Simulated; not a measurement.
# TaSe2 (P-3m1): a series of runs, part 2 of 2

Earlier steps stand in the parts before.

## Step 3: Optical spectrum, PBE-PBEsol, non-collinear spin, ferromagnetic start

input.yaml reads:

```yaml
crystal:
  lattice:
    - [3.5098476785, 0.0, 0.0]
    - [-1.7549238393, 3.039617253, 0.0]
    - [0.0, 0.0, 6.59959885]
  atoms:
    - { symbol: Ta, position: [0.0, 0.0, 0.0], spin: 0.501, spin_axis: [0.707107, 0.707107, 0.0] }
    - { symbol: Se, position: [0.3333333333, 0.6666666667, 0.24660727] }
    - { symbol: Se, position: [0.6666666667, 0.3333333333, 0.75339273] }
kpoints:
  mp_grid: { grid: [7, 7, 3] }
scf:
  occupations: { method: fermi_dirac, width: 0.05 }
hamiltonian:
  xc: { exchange: pbe, correlation: pbesol }
  pseudopotentials: { kind: all_electron, lapw: { basis_error: 0.002 } }
magnetization:
  noncollinear: true
output:
  eigenvalues: true
  optics:
    e_range: [0, 10]
    de: 0.1
    sigma: 0.1
    nscf_kmesh: { grid: [8, 8, 3] }
```

Potentials or basis: all-electron LAPW, scalar-relativistic.

The run is started by

```bash
$ dft run input.yaml --threads 2 --pin off --max-ram 5120MiB --backend cpu --events-out ev --progress --plain --runs-dir out
```

The program printed:

```text
Warning: scf.convergence.dr2_threshold = 1e-7 eV is looser than 1e-11 eV, the default for `output.optics` on PAW and all-electron files: empty levels that such a close leaves unsettled move lines of the spectra; set scf.convergence.dr2_threshold to the tightest value that every SCF of the run reaches
Warning: RAYON_NUM_THREADS=2 ignored (pool sized by the plan → 2); use --threads N
[... 83 lines left out ...]
  k-point 1: bands = ["-383.5696", "-383.5696", "-383.5696", "-383.5696", "-383.5355", "-383.5355", "-205.1566", "-205.1566", "-205.1566", "-205.1566", "-205.1255", "-205.1255", "-205.1210", "-205.1210", "-205.1210", "-205.1210", "-195.4145", "-195.4145", "-195.4145", "-195.4145", "-134.9070", "-134.9070", "-134.9070", "-134.9070", "-134.9070", "-134.9070", "-134.9070", "-134.9070", "-134.8962", "-134.8962", "-134.8962", "-134.8962", "-56.1901", "-56.1901", "-35.1722", "-35.1722", "-35.1722", "-35.1722", "-35.1715", "-35.1715", "-35.1715", "-35.1715", "-35.1626", "-35.1626", "-35.1626", "-35.1626", "-35.1624", "-35.1624", "-35.1624", "-35.1624", "-35.1573", "-35.1573", "-35.1571", "-35.1571", "-22.6572", "-22.6572", "-22.6572", "-22.6572", "-22.6205", "-22.6205", "-8.0811", "-8.0811", "-8.0635", "-8.0635", "-8.0346", "-8.0346", "-8.0346", "-8.0346", "-8.0208", "-8.0208", "-8.0163", "-8.0163", "-8.0163", "-8.0163", "-1.8998", "-1.8998", "-0.8522", "-0.8522", "6.9021", "6.9021", "9.4302", "9.4302", "9.4303", "9.4303", "9.9094", "9.9094", "12.4315", "12.4315", "12.4315", "12.4315", "12.7854", "12.7854", "12.7854", "12.7854", "13.2470", "13.2470", "16.6721", "16.6721", "16.6721", "16.6721", "17.9373", "17.9373", "18.1799", "18.1799", "21.4205", "21.4205", "21.8835", "21.8835", "21.8835", "21.8835"]
  k-point 2: bands = ["-383.5696", "-383.5696", "-383.5696", "-383.5696", "-383.5355", "-383.5355", "-205.1566", "-205.1566", "-205.1566", "-205.1566", "-205.1255", "-205.1255", "-205.1210", "-205.1210", "-205.1210", "-205.1210", "-195.4145", "-195.4145", "-195.4145", "-195.4145", "-134.9070", "-134.9070", "-134.9070", "-134.9070", "-134.9070", "-134.9070", "-134.9070", "-134.9070", "-134.8962", "-134.8962", "-134.8962", "-134.8962", "-56.1890", "-56.1890", "-35.1720", "-35.1720", "-35.1719", "-35.1719", "-35.1717", "-35.1717", "-35.1713", "-35.1713", "-35.1627", "-35.1627", "-35.1626", "-35.1626", "-35.1624", "-35.1624", "-35.1622", "-35.1622", "-35.1572", "-35.1572", "-35.1568", "-35.1568", "-22.6902", "-22.6902", "-22.6648", "-22.6648", "-22.6135", "-22.6135", "-8.0791", "-8.0791", "-8.0655", "-8.0655", "-8.0353", "-8.0353", "-8.0337", "-8.0337", "-8.0198", "-8.0198", "-8.0173", "-8.0173", "-8.0165", "-8.0165", "-1.7607", "-1.7607", "-0.6130", "-0.6130", "6.6725", "6.6725", "8.8427", "8.8427", "9.5261", "9.5261", "10.5502", "10.5502", "11.4909", "11.4909", "11.5470", "11.5470", "12.5180", "12.5180", "13.4241", "13.4241", "13.7108", "13.7108", "15.9754", "15.9754", "16.4718", "16.4718", "18.1557", "18.1557", "19.2642", "19.2642", "21.2299", "21.2299", "22.2021", "22.2021", "22.7153", "22.7153"]
  k-point 19: bands = ["-383.5696", "-383.5696", "-383.5696", "-383.5696", "-383.5355", "-383.5355", "-205.1566", "-205.1566", "-205.1566", "-205.1566", "-205.1255", "-205.1255", "-205.1210", "-205.1210", "-205.1210", "-205.1210", "-195.4145", "-195.4145", "-195.4145", "-195.4145", "-134.9070", "-134.9070", "-134.9070", "-134.9070", "-134.9070", "-134.9070", "-134.9070", "-134.9070", "-134.8962", "-134.8962", "-134.8962", "-134.8962", "-56.1834", "-56.1834", "-35.1720", "-35.1720", "-35.1710", "-35.1710", "-35.1710", "-35.1710", "-35.1706", "-35.1706", "-35.1628", "-35.1628", "-35.1626", "-35.1626", "-35.1624", "-35.1624", "-35.1622", "-35.1622", "-35.1562", "-35.1562", "-35.1561", "-35.1561", "-22.7956", "-22.7956", "-22.7507", "-22.7507", "-22.5801", "-22.5801", "-8.0751", "-8.0751", "-8.0695", "-8.0695", "-8.0352", "-8.0352", "-8.0325", "-8.0325", "-8.0206", "-8.0206", "-8.0192", "-8.0192", "-8.0148", "-8.0148", "-0.3191", "-0.3191", "-0.2276", "-0.2276", "7.2252", "7.2252", "7.7810", "7.7810", "8.3729", "8.3729", "9.0537", "9.0537", "9.3944", "9.3944", "9.6845", "9.6845", "13.5573", "13.5573", "13.7542", "13.7542", "14.6803", "14.6803", "16.1885", "16.1885", "17.3882", "17.3882", "18.7539", "18.7539", "19.4179", "19.4179", "20.3818", "20.3818", "21.3859", "21.3859", "22.7851", "22.7851"]
```

optics.tsv:

```text
# E[eV]	eps2_interband_xx	eps2_interband_yy	eps2_interband_zz	eps2_interband_xy	eps2_interband_xz	eps2_interband_yz	eps1_interband_xx	eps1_interband_yy	eps1_interband_zz	eps1_interband_xy	eps1_interband_xz	eps1_interband_yz	eps2_xx	eps2_yy	eps2_zz	eps2_xy	eps2_xz	eps2_yz	eps1_xx	eps1_yy	eps1_zz	eps1_xy	eps1_xz	eps1_yz	loss_summed_bands_xx	loss_summed_bands_yy	loss_summed_bands_zz
[... 140 lines left out ...]
10.000000	2.701597e0	2.701597e0	2.157831e0	6.013708e-17	1.156482e-17	-3.700743e-17	-1.457572e0	-1.457572e0	-2.176281e0	-2.251401e-19	3.718937e-18	-5.118579e-18	2.701597e0	2.701597e0	2.157831e0	6.013708e-17	1.156482e-17	-3.700743e-17	-1.799292e0	-1.799292e0	-2.210118e0	-9.736135e-18	3.718937e-18	-6.783003e-18	2.564140e-1	2.564140e-1	2.261674e-1
```

Run time: 7.5 min. Hardware: 2 threads of Intel Xeon Platinum 8488C (Sapphire Rapids), shared host; peak memory 2 GiB.

What came out:

```
Free energy            : -556849.9676 eV
Band gap on the k mesh : none (metal or under the smearing width)
Net moment             : 0.00 μB per cell
Absolute moment        : 0.00 μB per cell
```

Levels at points of the mesh, in eV from the Fermi level:
| k point | band 88 | band 89 | band 90 | band 91 | band 92 | band 93 | band 94 | band 95 |
| --- | --- | --- | --- | --- | --- | --- | --- | --- |
| (0.00, 0.00, 0.00) | -0.20 | -0.20 | -0.20 | -0.09 | -0.09 | 0.10 | 0.10 | 0.10 |

Dielectric function (mean over the directions given):
| energy (eV) | real part | imaginary part |
| --- | --- | --- |
| 0.30 | 98.23 | 209.42 |
| 0.50 | -67.36 | 18.53 |
| 0.70 | 4.86 | 5.41 |
| 1.00 | 12.08 | 19.28 |
| 1.20 | -15.27 | 31.96 |
| 1.50 | -1.85 | 0.72 |
| 1.70 | 3.12 | 7.28 |
| 2.00 | 1.00 | 4.32 |
| 2.20 | 3.36 | 1.70 |
| 2.50 | 5.88 | 3.03 |
| 2.70 | 5.96 | 2.49 |
| 3.00 | 7.84 | 2.70 |
| 3.20 | 8.91 | 4.32 |
| 3.50 | 9.19 | 8.08 |
| 3.70 | 3.20 | 3.89 |
| 4.00 | 10.97 | 4.04 |
| 4.20 | 10.76 | 7.73 |
| 4.50 | 7.43 | 10.02 |
| 4.70 | 5.65 | 8.70 |
| 5.00 | 10.75 | 12.21 |
| 5.20 | 1.54 | 10.49 |
| 5.50 | 7.61 | 10.62 |
| 5.70 | -0.71 | 12.64 |
| 6.00 | 1.22 | 8.58 |
| 6.20 | -1.14 | 13.60 |
| 6.50 | -0.14 | 8.02 |
| 6.70 | -4.37 | 7.50 |
| 7.00 | 0.42 | 5.82 |
| 7.20 | 0.53 | 5.64 |
| 7.50 | 2.37 | 3.88 |
| 7.70 | -1.90 | 8.61 |
| 8.00 | 0.99 | 7.95 |
| 8.20 | -1.77 | 6.95 |
| 8.50 | -2.99 | 5.50 |
| 8.70 | -0.53 | 5.78 |
| 9.00 | -3.55 | 3.31 |
| 9.20 | -1.91 | 4.38 |
| 9.50 | -1.28 | 3.32 |
| 9.70 | -1.96 | 4.97 |
| 10.00 | -1.70 | 2.52 |

Moments on the atoms (μB; x, y, z):
```
Ta  0.00 0.00 0.00
Se  0.00 0.00 0.00
Se  0.00 0.00 0.00
```

Caveat: local fields are left out; the k mesh is thin for a metal, which can move the energy by tens of meV per atom; spectra need much finer meshes, so this one isn't converged; independent-particle spectra lack excitons; the intraband (Drude) part of a metal's response may be missing; the starting moments weren't kept.

## Step 4: Density of states, LDA, collinear spin, random start (volume scaled by 1.04)

input.yaml reads:

```yaml
crystal:
  lattice: { a: 3.5560351814, b: 3.5560351815, c: 6.6864456363, alpha: 90.0, beta: 90.0, gamma: 120.0000000009 }
  atoms:
    - { symbol: Ta, position: [0.0, 0.0, 0.0], spin: 1.0 }
    - { symbol: Se, position: [0.3333333333, 0.6666666667, 0.24660727] }
    - { symbol: Se, position: [0.6666666667, 0.3333333333, 0.75339273] }
kpoints:
  mp_grid: { grid: [9, 9, 4] }
scf:
  occupations: { method: tetrahedron }
hamiltonian:
  xc: lda
  pseudopotentials: { kind: all_electron, lapw: { basis_error: 0.0005 } }
magnetization:
  spin_polarized: true
  initial_magnetization: 1.0
  spin_locking: { lock_magnetization: hard }
output:
  forces: true
  stress: true
  eigenvalues: true
  dos: { projected: false, de: 0.1, e_range: [-10, 10] }
```

Potentials or basis: all-electron LAPW, scalar-relativistic.

The run is started by

```bash
$ dft run input.yaml --threads 2 --pin off --max-ram 5120MiB --backend cpu --events-out ev --progress --plain --runs-dir out
```

The program printed:

```text
Warning: output.forces, output.stress, relax.cell or npt_langevin: where a Kohn–Sham band that disperses or a degenerate level is filled in part under the method tetrahedron, the forces or the stress that this run publishes need not agree with its energy (scf.occupations.method in the input reference, under Limitations); prefer a smearing scheme for the forces or the stress
Warning: RAYON_NUM_THREADS=2 ignored (pool sized by the plan → 2); use --threads N
LAPW: plane waves up to 8.994 Å⁻¹, error target 5.0e-4 eV per atom; small_component_spin mean_spin; Se in spheres of 1.249 Å, 24 of its electrons in bands, Dirac shells []; Ta in spheres of 1.384 Å, 43 of its electrons in bands, Dirac shells [] (how accurate: hamiltonian.pseudopotentials.lapw.basis_error, Limitations)
[... 2 set-up lines as earlier in the session ...]
Pseudopotential: Ta, LAPW, valence charge 43, lapw/all_electron/scalar/gaussian/Ta, Koelling and Harmon's equation, gaussian nucleus
Pseudopotential: Se, LAPW, valence charge 24, lapw/all_electron/scalar/gaussian/Se, Koelling and Harmon's equation, gaussian nucleus
Functional definition: SPW92
  exchange = slater_x
  correlation = pw_c
davidson cushion auto → on  (no smearing: the cushion is to keep the highest requested band from converging to the state above it; pin scf.eigensolver.cushion to override)
Crystal: 3 atoms, lattice volume = 73.225 Å³
Basis set: ecut = 308.1713779200326 eV, 895 PW (Γ), exchange–correlation at level 2
Bands: 56, of which v1, the nominal top of the filled ones, is band 46 counted from 1 (45 counted from 0)
[... 40 lines left out ...]
--- Per-component energies (eV) ---
  E_band       = -7762.596751
  E_kinetic    = 608685.172142
  E_xc         = -12987.528252
  E_electrostatic = -1152099.201592  (all electrons and nuclei)
  E_smearing   = -0.000153  (= −TS)
  E_closure    = 0.000000  (closes the sum)
  E_atoms      = -556380.452099  (free atoms, spherical and without spin; not in F)
  Σ components = -556401.557854   (vs F -556401.557854, Δ=0.00e0)
  Basis errors (estimates in eV, not in F): energy 2.1e-4 per atom: plane waves 1.9e-4 (1.0e-4 summed), levels above the bands 0.0e0, relativity 5.3e-9, radial functions 2.1e-5, core shells 3.8e-8; eigenvalues (radial functions only) 8.7e-7; not estimated: angular momenta, meshes, grids; target (lapw.basis_error) 5.0e-4; muffin-tin radii Se 1.249 Å, Ta 1.384 Å
--- Forces (eV/Å), atoms counted from 1 ---
  atom   1  Ta     0.00000000    -0.00000000     0.00000000
  atom   2  Se     0.00000000     0.00000000    -0.76236087
  atom   3  Se    -0.00000000    -0.00000000     0.76236087
  max |Σ_I F_I| component: 2.63e-31 eV/Å
--- Stress (GPa, compression-positive) ---
       -7.180222      -0.000000       0.000000
       -0.000000      -7.180222       0.000000
        0.000000       0.000000      -7.471033
  P = ⅓ Tr σ = -7.2772 GPa (-72.772 kbar)
--- Band table (eV; the first three rows and the last of 86) ---
  k-point 0 ↑: bands = ["-383.5989", "-383.5989", "-383.5653", "-205.6940", "-205.6940", "-205.6648", "-205.6566", "-205.6566", "-195.3435", "-195.3435", "-135.3843", "-135.3843", "-135.3843", "-135.3843", "-135.3738", "-135.3738", "-57.1751", "-36.1464", "-36.1464", "-36.1460", "-36.1460", "-36.1377", "-36.1377", "-36.1375", "-36.1375", "-36.1330", "-36.1327", "-23.6620", "-23.6620", "-23.6481", "-9.0223", "-9.0062", "-8.9738", "-8.9738", "-8.9687", "-8.9624", "-8.9624", "-2.7820", "-1.5309", "5.4893", "8.5320", "8.5320", "10.3975", "11.4761", "11.5068", "11.5068", "11.6628", "11.6628", "15.3250", "15.3250", "15.3380", "16.6777", "20.6477", "20.6477", "21.7205", "22.5017"]
  k-point 1 ↑: bands = ["-383.5989", "-383.5989", "-383.5653", "-205.6940", "-205.6940", "-205.6648", "-205.6566", "-205.6566", "-195.3435", "-195.3435", "-135.3843", "-135.3843", "-135.3843", "-135.3843", "-135.3738", "-135.3738", "-57.1751", "-36.1464", "-36.1464", "-36.1459", "-36.1459", "-36.1377", "-36.1377", "-36.1375", "-36.1375", "-36.1329", "-36.1327", "-23.6620", "-23.6620", "-23.6481", "-9.0223", "-9.0062", "-8.9738", "-8.9738", "-8.9687", "-8.9624", "-8.9624", "-2.7138", "-1.6432", "5.8216", "8.5410", "8.5410", "9.4104", "11.4630", "11.4630", "11.6586", "11.6586", "11.9347", "15.4258", "15.4258", "16.0988", "16.7737", "20.5179", "20.6948", "20.6948", "22.3065"]
  k-point 2 ↑: bands = ["-383.5989", "-383.5989", "-383.5653", "-205.6940", "-205.6940", "-205.6648", "-205.6566", "-205.6566", "-195.3435", "-195.3435", "-135.3843", "-135.3843", "-135.3843", "-135.3843", "-135.3738", "-135.3738", "-57.1751", "-36.1464", "-36.1464", "-36.1459", "-36.1459", "-36.1377", "-36.1377", "-36.1375", "-36.1375", "-36.1329", "-36.1328", "-23.6620", "-23.6620", "-23.6481", "-9.0223", "-9.0062", "-8.9738", "-8.9738", "-8.9687", "-8.9624", "-8.9624", "-2.6300", "-1.7697", "6.2747", "8.5501", "8.5501", "8.5893", "11.4204", "11.4204", "11.6542", "11.6542", "12.1210", "15.5289", "15.5289", "16.8700", "17.1951", "19.3796", "20.7230", "20.7230", "21.6747"]
  k-point 42 ↓: bands = ["-383.5764", "-383.5764", "-383.5410", "-205.6638", "-205.6638", "-205.6316", "-205.6316", "-205.6281", "-195.3367", "-195.3367", "-135.3779", "-135.3779", "-135.3779", "-135.3779", "-135.3638", "-135.3638", "-56.9120", "-36.1369", "-36.1363", "-36.1363", "-36.1360", "-36.1271", "-36.1271", "-36.1268", "-36.1267", "-36.1193", "-36.1193", "-23.4434", "-23.4434", "-23.2350", "-8.9470", "-8.9432", "-8.9135", "-8.9135", "-8.8913", "-8.8913", "-8.8817", "-1.0206", "-1.0206", "6.9137", "7.1222", "7.1222", "8.4308", "8.6895", "8.6895", "13.1058", "13.1058", "13.1497", "16.0916", "16.0916", "18.3243", "18.7537", "18.7537", "18.8289", "22.3067", "22.3067"]
```

Wall time 36 s (2 threads of AMD EPYC 7R13 (Zen 3), shared host); peak memory 0.87 GiB.

Results:

```yaml
Free_energy: -556401.5579 eV
Pressure: -7.3 GPa
Largest_force: 0.762 eV/Å
Absolute_moment: 1.00 μB per cell
Site_moments: Ta +0.61; Se +0.06 μB
```

Forces in eV/Å, atoms in the order of the input:
```
Ta   0.000  0.000  0.000
Se   0.000  0.000 -0.762
Se   0.000  0.000  0.762
```

Caveat: the program warned that the printed levels may be off, so bands, gaps and densities of states are rough; the total moment is fixed, so each spin has its own Fermi level; with tetrahedron occupations forces and stress needn't match the slope of the energy. The run has no spin-orbit coupling, so splittings on Ta are missing.

## Step 5: Overview

```csv
task,level,potentials or basis,spin,fixed moment (μB),cell,k mesh,cutoff (eV),smearing,optics k mesh,broadening,basis error allowed,pressure (GPa),largest force (eV/Å)
projected density of states,B88-PBE,"all-electron LAPW, relativistic spinors","SOC, no magnetisation",-,"atoms moved at random, drawn with an rms of 0.02 Å",7 × 7 × 3,303,fermi-dirac 0.01 eV,-,-,0.001 eV/atom,1.6,0.68
optical spectrum,PBE-PBEsol,"all-electron LAPW, scalar-relativistic","non-collinear, ferromagnetic start",-,as given,7 × 7 × 3,271,fermi-dirac 0.05 eV,8 × 8 × 3,0.1 eV,0.002 eV/atom,-,-
density of states,LDA,"all-electron LAPW, scalar-relativistic","collinear, random start",1.0,volume scaled by 1.04,9 × 9 × 4,308,tetrahedron,-,-,0.0005 eV/atom,-7.3,0.76
```

Caveats: the k mesh is thin for a metal, which can move the energy by tens of meV per atom (some runs); local fields are left out (some runs); spectra need much finer meshes, so this one isn't converged (some runs); independent-particle spectra lack excitons (some runs); the intraband (Drude) part of a metal's response may be missing (some runs); the starting moments weren't kept (some runs); the program warned that the printed levels may be off, so bands, gaps and densities of states are rough (some runs).

Compare energies only between runs with the same functional and basis.
